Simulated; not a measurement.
**Li3Sb (Fm-3m): elasticity against pressure**

```yaml
crystal:
  lattice:
    - [0.00000, 3.24434, 3.24434]
    - [3.24434, 0.00000, 3.24434]
    - [3.24434, 3.24434, 0.00000]
  atoms:
    - { symbol: Li, position: [0.25000, 0.25000, 0.25000] }
    - { symbol: Li, position: [0.75000, 0.75000, 0.75000] }
    - { symbol: Li, position: [0.50000, 0.50000, 0.50000] }
    - { symbol: Sb, position: [0.00000, 0.00000, 0.00000] }
```

This is the zero-pressure cell. At each pressure cell and atoms are relaxed in this structure, and the constants are slopes of the stress at strains of ±0.005 with relaxed ions (the coefficients that govern stability under load). Level: PBEsol, PAW on the program's default frozen-core files (fitted under PBE), scalar-relativistic; k mesh 6×6×6, strains of ±0.005, fixed occupations, cutoff 420 eV. P is the pressure of the relaxed cell, less that of this one.

| P (GPa) | V/V₀ | C11 (GPa) | C12 (GPa) | C44 (GPa) |
| --- | --- | --- | --- | --- |
| 0.00 | 1.0000 | 48.4 | 26.3 | 50.3 |
| 1.00 | 0.9722 | 53.7 | 29.4 | 53.9 |
| 2.02 | 0.9475 | 58.9 | 32.5 | 57.3 |
| 4.00 | 0.9063 | 68.7 | 38.2 | 63.3 |
| 7.01 | ? | ? | ? | ? |
| 10.01 | 0.8173 | 96.9 | 54.8 | 78.0 |
| 15.00 | 0.7659 | 119.2 | 68.0 | 87.8 |

Q: Does the bulk modulus from the constants agree with the pressure-volume curve?

A: A third-order Birch-Murnaghan fit to the volumes shown (F against f, f = [(V₀/V)^(2/3) − 1]/2) gives B₀ = 33.7 GPa and B′ = 3.8. Its −V dP/dV stands beside (C11 + 2C12)/3:

```
P (GPa)  from P(V)  from the constants
   0.00       33.7                33.7
   1.00       37.5                37.5
   2.02       41.3                41.3
   4.00       48.4                48.4
  10.01       68.8                68.9
  15.00       85.0                85.1
```

Q: What are the pressure derivatives at zero pressure?

A: Slopes at V₀ of quadratic fits in −ln(V/V₀) through the first four rows shown, divided by B₀: dC11/dP = 5.3, dC12/dP = 3.1, dC44/dP = 3.8. The mean slopes up to 2.0 GPa are 5.2, 3.0, 3.5; curvature and scatter of the constants part the two. The combination (dC11/dP + 2 dC12/dP)/3 = 3.8 stands against B′.

Q: Fill the row at 7.01 GPa.

A: Cubic fits in −ln(V/V₀) through all rows shown give C11 = 83.1, C12 = 46.7, C44 = 71.2 GPa. Computed: V/V₀ = 0.8567, C11 (GPa) = 83.1, C12 (GPa) = 46.7, C44 (GPa) = 71.2.

Q: Does a shear stiffness soften?

A: C44 goes from 50.3 to 87.8 GPa; (C11 − C12)/2 goes from 11.0 to 25.6 GPa. Neither ends more than 3 % under its start, and the lattice stays mechanically stable over this range.

Caveats: no other phase was computed; many crystals of this kind change structure within this range, and rows or crossings beyond such a change describe a metastable lattice; frozen-core PAW files fitted under PBE, their cores solved anew for the functional of the run; phonons weren't checked at these pressures.

Wall time of the runs with 4 atoms in the input: PBEsol relaxation (7 runs), 3.6 to 11 s each; PBEsol elastic-constant run (7 runs), 12 to 17 s each. They ran on one thread of Intel Xeon Platinum 8488C (Sapphire Rapids). Launch command: `dft run input.yaml --threads 1 --pin off --max-ram 3072MiB --backend cpu --events-out ev --progress --plain --runs-dir out`. The times give a sense of scale, and aren't a controlled comparison. The hosts were shared, and the program was a development build.
